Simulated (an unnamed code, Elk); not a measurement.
# Density of states of CsH

```
Cs H
1.0
     0.00000    3.18800    3.18800
     3.18800    0.00000    3.18800
     3.18800    3.18800    0.00000
Cs H
1 1
Cartesian
  0.0000 0.0000 0.0000
  3.1880 3.1880 3.1880
```

The cell is COD entry 9008622, as deposited and not checked against the literature; nothing was relaxed.

No spin–orbit coupling, which matters for the heavy atoms here.

All numbers below come from DFT, TB-mBJ exchange potential with LDA correlation, all-electron APW+lo, Dirac cores, scalar-relativistic bands in Elk 11.2.3 with local patches.

Settings: a Γ-centred 8×8×8 k mesh, Fermi–Dirac smearing of 0.0272 eV, R·Kmax = 8 on the mean sphere radius, lmax = 10, no spin polarisation; Elk's stock basis has no local orbital for empty d or f shells, so empty levels can lie too high; the energy settled, though the test on the potential was never met; the unnamed code's LAPW agrees with Elk's plain run of this crystal within 0.15 eV in the gap (where the two part, Elk's levels and gaps are left out).

States per eV and cell, averaged over 0.6 eV, from -8.5 to 5.8 eV, with energies (bin centres) from the valence-band top; empty bins are left out. The partial columns, the largest 5 alone, are parts inside the muffin-tin spheres by angular momentum, or the part between the spheres (interstitial), summed over atoms of an element.

| E (eV) | total | Cs p | interstitial | H s | Cs d | Cs s |
| --- | --- | --- | --- | --- | --- | --- |
| -8.3 | 3.38 | 2.81 | 0.56 | 0.01 | 0.00 | 0.00 |
| -7.7 | 7.00 | 6.00 | 0.99 | 0.01 | 0.00 | 0.00 |
| -1.3 | 0.01 | 0.00 | 0.00 | 0.00 | 0.00 | 0.00 |
| -0.8 | 1.60 | 0.05 | 0.86 | 0.65 | 0.03 | 0.01 |
| -0.2 | 1.85 | 0.07 | 0.96 | 0.77 | 0.03 | 0.01 |
| 0.4 | 0.00 | 0.00 | 0.00 | 0.00 | 0.00 | 0.00 |
| 4.4 | 0.14 | 0.00 | 0.10 | 0.00 | 0.03 | 0.01 |
| 5.0 | 1.42 | 0.02 | 1.01 | 0.01 | 0.33 | 0.04 |
| 5.6 | 1.83 | 0.03 | 1.25 | 0.01 | 0.49 | 0.04 |

(1) Which of the resolved shells contributes most in the top eV of the valence band?

## Answers

(1) H s, with 41 % of all states there; Cs p follows with 3 %.

Time and hardware: 3 timed runs behind this (inputs of 2 atoms; 1 unconverged or failed); wall time, each on one thread of Arm Neoverse V1 (where recorded). Of these: unnamed code, 8.9 s. Some hosts were shared with other jobs. The unnamed code was a development build.
